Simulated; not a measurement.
**SiC (Moissanite 3C): single point with PBE**

**The experiment to reproduce.**

From “Insight into the structural, elastic and electronic properties of a new orthorhombic 6O-SiC polytype”, 2020, pmc:7200658, for a bulk crystal of SiC: band gap 2.4 eV (indirect).

The system is SiC (Moissanite 3C).

```xyz
2
Lattice="0.0000 2.1790 2.1790 2.1790 0.0000 2.1790 2.1790 2.1790 0.0000" Properties=species:S:1:pos:R:3 pbc="T T T"
Si    0.0000    0.0000    0.0000
C     3.2685    3.2685    3.2685
```

| Property | Result |
| --- | --- |
| Program | unnamed code |
| Task | single point |
| Functional | PBE |
| Potentials or basis | built-in PAW |
| Cutoff | 800 eV |
| Density cutoff | 3200 eV |
| k mesh | 10 × 10 × 10 |
| Occupations | fermi-dirac, width 0.05 eV |
| Spin | no spin polarisation |

| Property | Result |
| --- | --- |
| Pressure | 3.3 GPa |
| Band gap on the k mesh | 1.36 eV, indirect (least direct gap 4.55 eV) |

Levels at points of the mesh, in eV from the valence-band top:
```tsv
k point	band 2	band 3	band 4	band 5	band 6	band 7
(0.00, 0.00, 0.00)	0.00	0.00	0.00	6.21	7.31	7.31
(0.00, 0.00, -0.50)	-8.53	-1.05	-1.05	5.43	7.23	7.23
(0.00, -0.50, -0.50)	-7.80	-3.19	-3.19	1.36	4.33	14.02
```

Wall time 0.86 s on 2 threads of Intel(R) Xeon(R) CPU @ 2.60GHz (Ice Lake) (shared host), peak memory 0.37 GiB.

Measured gap of SiC: 2.4 eV (indirect; quoted in “Insight into the structural, elastic and electronic properties of a new orthorhombic 6O-SiC polytype”, 2020, pmc:7200658). This calculation gives 1.36 eV (-1.04 eV). The value is that of PBE on a finite k mesh, which can miss the band edges, without temperature or zero-point motion. Semilocal functionals fall short of measured gaps as a rule.
